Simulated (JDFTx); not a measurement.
Crystal: NbRu.

```xyz
2
Lattice="3.1840 0.0000 0.0000 0.0000 3.1840 0.0000 0.0000 0.0000 3.1840" Properties=species:S:1:pos:R:3 pbc="T T T"
Ru    1.5920    1.5920    1.5920
Nb    0.0000    0.0000    0.0000
```

```yaml
Program: JDFTx 1.7.0 (patched build)
Task: single point
Functional: PBEsol
Potentials_or_basis: PseudoDojo-SR-PBEsol-0.4.1-standard with smoothed tails
Cutoff: 1143 eV
Density_cutoff: 9143 eV
k_mesh: 8 × 8 × 8
Occupations: fermi-dirac, width 0.05 eV
Spin: no spin polarisation
```

On this cell: pressure -9.4 GPa; largest force zero by symmetry; band gap on the k mesh none (metal or under the smearing width).

The same run follows on a disturbed copy (atoms moved at random, drawn with an rms of 0.05 Å):

```xyz
2
Lattice="3.1840 0.0000 0.0000 0.0000 3.1840 0.0000 0.0000 0.0000 3.1840" Properties=species:S:1:pos:R:3 pbc="T T T"
Ru    1.6034    1.6182    1.6221
Nb    0.0270   -0.0003    0.0030
```

**Question.** What changes?

**Answer.** The energy (extrapolated to zero smearing) moves by +0.7 meV/atom; pressure -9.3 GPa; largest force 0.071 eV/Å; band gap on the k mesh none (metal or under the smearing width).

Forces on the atoms (eV/Å):
```
Ru   0.027 -0.046 -0.047
Nb  -0.027  0.046  0.047
```

Of two timed runs behind this (PBEsol single point; inputs of 2 atoms), the shorter took 50 s of wall time and the longer 5.7 min, on one thread of Intel Xeon 6975P-C (Granite Rapids). Launch command: `jdftx -c 1 -i NbRu.in -o NbRu.out`. The hosts were shared, so the times are rough.
